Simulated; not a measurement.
# Ta2Co single point

input.yaml

```yaml
crystal:
  lattice:
    - [0.0, 0.0, 5.024444]
    - [3.092121, -3.092121, 2.512222]
    - [3.092121, 3.092121, -2.512222]
  atoms:
    - { symbol: Co, position: [0.25, 0.0, 0.0] }
    - { symbol: Co, position: [0.75, 0.0, 0.0] }
    - { symbol: Ta, position: [0.6602, 0.5, 0.8204] }
    - { symbol: Ta, position: [0.1602, 0.1796, 0.5] }
    - { symbol: Ta, position: [0.3398, 0.5, 0.1796] }
    - { symbol: Ta, position: [0.8398, 0.8204, 0.5] }
  symmetry: { tolerance: 0.0003 }
kpoints:
  mp_grid: { grid: [9, 9, 9], shift: [0, 0, 0] }
  band_path:
    path:
      - [0.0, 0.0, 0.0]
      - [0.0, 0.0, 0.5]
      - [0.0, 0.5, 0.5]
      - [0.0, 0.0, 0.0]
      - [0.83004494, 0.41502247, -0.41502247]
      - [0.16995506, 0.58497753, 0.41502247]
      - [0.0, 0.5, 0.5]
      - [0.0, 0.0, 0.5]
      - [0.5, 0.25, 0.25]
      - [0.5, 0.5, 0.0]
      - [0.0, 0.0, 0.0]
    npoints: 6
magnetization:
  spin_polarized: false
scf:
  occupations: { method: fermi_dirac }
  lower_state_search: "off"
  max_iter: 200
hamiltonian:
  pseudopotentials: { kind: paw }
  xc: pbe
basis:
  ecutwfc: 420
  fft_grid_basis: typed
output:
  forces: true
  stress: true
  eigenvalues: true
  bader: true
  populations: true
  elf: true
  write_potential: true
  volumetric_format: npy
  dos:
    e_range: [-12, 8]
    de: 0.05
    projected: { site_lists: { Co: [Co], Ta: [Ta] } }
checkpoint:
  read: saved_state
```

The saved state is an earlier solution for the same cell, perhaps on another mesh. 

Parts of the output:

```
Pseudopotentials: kind: paw
Pseudopotential: Co, paw, valence charge 17, recommended cutoff 420 eV (normal), Co.paw
Pseudopotential: Ta, paw, valence charge 13, recommended cutoff 420 eV (normal), Ta.paw
Functional definition: PBE
  exchange = pbe_x(kappa = kappa, mu = beta*pi^2/3)
  correlation = pbe_c(beta = beta)
Crystal: 6 atoms, lattice volume = 96.080 Å³
Basis set: ecut = 420 eV, 1929 PW (Γ), exchange–correlation on 72×72×72 points (8 copies of the dense FFT grid, shifted against one another)
Bands: 52, of which v1, the nominal top of the filled ones, is band 43 counted from 1 (42 counted from 0)
Symmetry: 16 space group operations
Space group: I4/mcm (ITA 140), of the structure as read, at distance tolerance 1.4e-3 Å
k-points: 75 of 729
Initial density: read from a saved state, or passed on in memory by an earlier SCF of this step, an earlier step, the calling program or the single point that the run made first
Functional: x = pbe(κ = 0.804, μ = 0.2195), c = pbe(β = 0.0667)
SCF iter   1: F=—  Δρ=1.97e-3  dr2=1.99e-3
SCF iter   2: F=—  Δρ=1.02e-3  dr2=6.35e-4
SCF iter   3: F=—  Δρ=1.11e-4  dr2=1.73e-5
SCF iter   4: F=—  Δρ=6.73e-5  dr2=2.73e-6
SCF iter   5: F=-49982.8908 eV  Δρ=5.72e-6  dr2=2.10e-8
SCF iter   6: F=-49982.8908 eV  Δρ=2.58e-6  dr2=7.80e-9
Free energy (F): -49982.8908 eV
Harris-Foulkes:  -49982.8908 eV  (|F-HF|=5.88e-9)
Internal energy: -49982.7035 eV  (E = F + TS)
E sigma→0 (E₀):  -49982.7971 eV
Entropy (-TS):   -0.1873 eV (-31.214 meV/atom)
Fermi energy:    18.3205 eV
--- Per-component energies (eV) ---
  E_band       = -948.3164
  E_kinetic    = 2371.5021
  E_local      = -9392.9114  (includes V_loc(G=0)·N_el)
  E_nonlocal   = 955.2325
  E_hartree    = 3884.6554
  E_xc         = -1192.5514
  E_vxc        = -1227.4992  (∫ρ·V_xc dr)
  E_paw        = -36612.4129  (= ΣΔE_a)
  E_vpaw       = -1423.9610  (= ΣTr[D̂ρ^β])
  E_aug_tail   = 0.0008  (compensation charges beyond the density's cutoff)
  E_ewald      = -9996.2185
  E_smearing   = -0.1873  (= −TS)
--- Forces (eV/Å), atoms counted from 1 ---
  atom   1  Co     0.0000     0.0000     0.0000
  atom   2  Co     0.0000     0.0000     0.0000
  atom   3  Ta     0.1618     0.1618     0.0000
  atom   4  Ta    -0.1618     0.1618     0.0000
  atom   5  Ta    -0.1618    -0.1618     0.0000
  atom   6  Ta     0.1618    -0.1618     0.0000
--- Stress (GPa, compression-positive) ---
       -5.6482       0.0000       0.0000
        0.0000      -5.6482       0.0000
        0.0000       0.0000      -5.8315
  P = ⅓ Tr σ = -5.7093 GPa (-57.093 kbar)
```

Origin: a database entry at a rescaled volume. Caveats: no spin polarisation, so a magnetic state may lie lower.

The run behind this (6 atoms in its input) needed 84 s (wall time) on one thread (processor not recorded). The program was a development build.
